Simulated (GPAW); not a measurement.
Write an ASE script for GPAW 26.7.0 that does the following.

* Task: equation of state
* Functional: LDA
* Potentials or basis: PAW data sets generated in the run's folder for this functional
* Cutoff: 600 eV
* Basis: pw
* k mesh: 7 × 7 × 5
* Occupations: fermi-dirac, width 0.05 eV
* Spin: collinear spin, ferromagnetic start
* Starting moments: [0.0, 3.0] μB
* Maxiter: 150
* Eos scales: [0.94, 0.96, 0.98, 1.0, 1.02, 1.04, 1.06]

Crystal: FePt (Tetraferroplatinum).

```
CELL_PARAMETERS angstrom
2.72350 0.00000 0.00000
0.00000 2.72350 0.00000
0.00000 0.00000 3.72000
ATOMIC_POSITIONS crystal
Pt 0.50000 0.50000 0.50000
Fe 0.00000 0.00000 0.00000
```

The input as run:

run.py

```python
from ase import Atoms
from ase.eos import EquationOfState
from ase.io import Trajectory
from ase.units import GPa
from gpaw import GPAW, PW, setup_paths

setup_paths.insert(0, '.')

atoms = Atoms(['Pt', 'Fe'],
              cell=[[2.7235, 0.0, 0.0],
                    [0.0, 2.7235, 0.0],
                    [0.0, 0.0, 3.72]],
              scaled_positions=[[0.5, 0.5, 0.5],
                                [0.0, 0.0, 0.0]],
              pbc=True)
atoms.set_initial_magnetic_moments([0.0, 3.0])

traj = Trajectory('eos.traj', 'w')
volumes, energies = [], []
for x in [0.94, 0.96, 0.98, 1.0, 1.02, 1.04, 1.06]:
    a = atoms.copy()
    a.set_cell(atoms.cell * x**(1 / 3), scale_atoms=True)
    calc = GPAW(mode=PW(600),
                xc='LDA',
                kpts={'size': (7, 7, 5), 'gamma': True},
                occupations={'name': 'fermi-dirac', 'width': 0.05},
                nbands=24,
                convergence={'density': 1e-05, 'energy': 1e-05},
                maxiter=150,
                txt=f'eos-{x:.2f}.txt')
    a.calc = calc
    energies.append(a.get_potential_energy(force_consistent=True))
    volumes.append(a.get_volume())
    p = -a.get_stress()[:3].mean() / GPa
    calc.write(f'eos-{x:.2f}.gpw')
    traj.write(a)
    print(f'{x:.2f} {volumes[-1]:10.4f} A^3 {energies[-1]:14.6f} eV {p:9.3f} GPa', flush=True)

v0, e0, B = EquationOfState(volumes, energies, eos='birchmurnaghan').fit()
print(f'V0 = {v0:.4f} A^3, E0 = {e0:.6f} eV, B0 = {B / GPa:.2f} GPa')
```

Potentials or basis: PAW data sets generated in the run's folder for this functional, pw.

Run with:

```sh
$ gpaw-setup -f LDA Fe Pt
$ OMP_NUM_THREADS=1 python run.py
```

It gave:

| Item | Value |
| --- | --- |
| Equilibrium volume | 12.99 Å³/atom (rough: see the caveat) |
| Bulk modulus at fixed shape and positions | 246 GPa (rough) |

Caveat: the minimum lies near or beyond the end of the volumes run; the cell was scaled at fixed shape and fractional positions, which overstates the stiffness of a crystal with free parameters, most of all of layers and chains.

Run time: 3.9 min on 1 thread of Arm Neoverse V1 (shared host), peak memory 0.24 GiB.
